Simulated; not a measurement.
# Fe3Ge (P6_3/mmc): equation of state

An exercise on one series of results from a longer session: the logs are not shown, and one member is left open.

Method: DFT PBE, scalar-relativistic, plane waves, PAW.

Spin polarisation is switched off on purpose; where the compound carries moments, volume, stiffness and gap are then not the real material's.

## The starting structure

Symmetry: P6_3/mmc, No. 194, hexagonal system. The conventional cell has a = 5.070 Å, b = 5.070 Å, c = 4.016 Å, α = 90.00°, β = 90.00°, γ = 120.00°. Fe (site symmetry mm2) is surrounded by 8 Fe at 2.48 to 2.55 Å and 4 Ge at 2.49 to 2.54 Å. Around Ge (site symmetry -6m2) lie 12 Fe at 2.49 to 2.54 Å.

As a file:

```cif
data_structure
_symmetry_space_group_name_H-M 'P 1'
_symmetry_Int_Tables_number 1
_cell_length_a 5.0704
_cell_length_b 5.0704
_cell_length_c 4.0157
_cell_angle_alpha 90.000
_cell_angle_beta 90.000
_cell_angle_gamma 120.000
_cell_volume 89.41
loop_
_atom_site_label
_atom_site_type_symbol
_atom_site_fract_x
_atom_site_fract_y
_atom_site_fract_z
_atom_site_occupancy
Fe1 Fe 0.83429 0.66859 0.25000 1
Fe2 Fe 0.16571 0.83429 0.75000 1
Fe3 Fe 0.33141 0.16571 0.25000 1
Fe4 Fe 0.16571 0.33141 0.75000 1
Fe5 Fe 0.83429 0.16571 0.25000 1
Fe6 Fe 0.66859 0.83429 0.75000 1
Ge1 Ge 0.33333 0.66667 0.25000 1
Ge2 Ge 0.66667 0.33333 0.75000 1
```

This cell comes from an earlier session at PBE: 11.176 Å³/atom at 0.00 GPa, on a 8×8×8 mesh.

Volume factors to run: 0.980, 1.020, 0.960, 1.040.

The first run:

File input.yaml:

```yaml
crystal:
  lattice:
    - [5.0363783931, 0.0, 0.0]
    - [-2.5181891966, 4.3616316315, 0.0]
    - [0.0, 0.0, 3.9887279016]
  atoms:
    - { symbol: Fe, position: [0.8342929852, 0.6685859704, 0.25] }
    - { symbol: Fe, position: [0.1657070148, 0.8342929852, 0.75] }
    - { symbol: Fe, position: [0.3314140296, 0.1657070148, 0.25] }
    - { symbol: Fe, position: [0.1657070148, 0.3314140296, 0.75] }
    - { symbol: Fe, position: [0.8342929852, 0.1657070148, 0.25] }
    - { symbol: Fe, position: [0.6685859704, 0.8342929852, 0.75] }
    - { symbol: Ge, position: [0.3333333333, 0.6666666667, 0.25] }
    - { symbol: Ge, position: [0.6666666667, 0.3333333333, 0.75] }
basis:
  ecutwfc: 420
  ecutrho_ratio: 4
kpoints:
  mp_grid: { grid: [8, 8, 8] }
hamiltonian:
  xc: pbe
scf:
  occupations: { method: gaussian, width: 0.05 }
output:
  forces: true
  stress: true
  eigenvalues: true
relax:
  f_tol: 0.01
  max_steps: 40
  cell: { stress_tol: 0.1, fix: [volume] }
```

Run with:

```bash
> dft run input.yaml --threads 1 --pin off --max-ram 2560MiB --backend cpu --events-out ev --progress --plain --runs-dir out
```

Among the steps run: Volume × 0.980; At 1.020 of the relaxed volume; Scaling the volume by 0.960; Scaling the volume by 1.040.

One of the session's tables, all rows but one given; the rest of the session is left out.

It belongs to the step «Energy and pressure against volume». 

| volume (Å³/atom) | energy (meV/atom) | pressure (GPa) |
| --- | --- | --- |
| 10.729 | 14.14 | 10.60 |
| 10.952 | 3.38 | 5.00 |
| 11.176 | 0.00 | 0.00 |
| 11.400 | ? | ? |
| 11.623 | 12.32 | -8.45 |

**Question.** Estimate the row for volume (Å³/atom) = 11.400.

Worked estimate for «energy (meV/atom)». A straight line through the neighbours (11.176, 0.00) and (11.623, 12.32) gives 0.00 + (12.32 − 0.00) × (11.400 − 11.176) / (11.623 − 11.176) = 6.17; a parabola fitted to 3 rows on both sides gives 3.00.

**Answer.** energy (meV/atom): 3.22; pressure (GPa): -4.46. In «energy (meV/atom)» the line misses by +2.95 and the parabola by -0.22.

Run times: 5 of the runs behind this (inputs of 8 atoms) took 2.6 to 6 min of wall time each (median 2.7 min), on one thread of Intel Xeon at 2.5 GHz (Skylake/Cascade Lake). The hosts were shared, so the times are rough. The program was a development build.
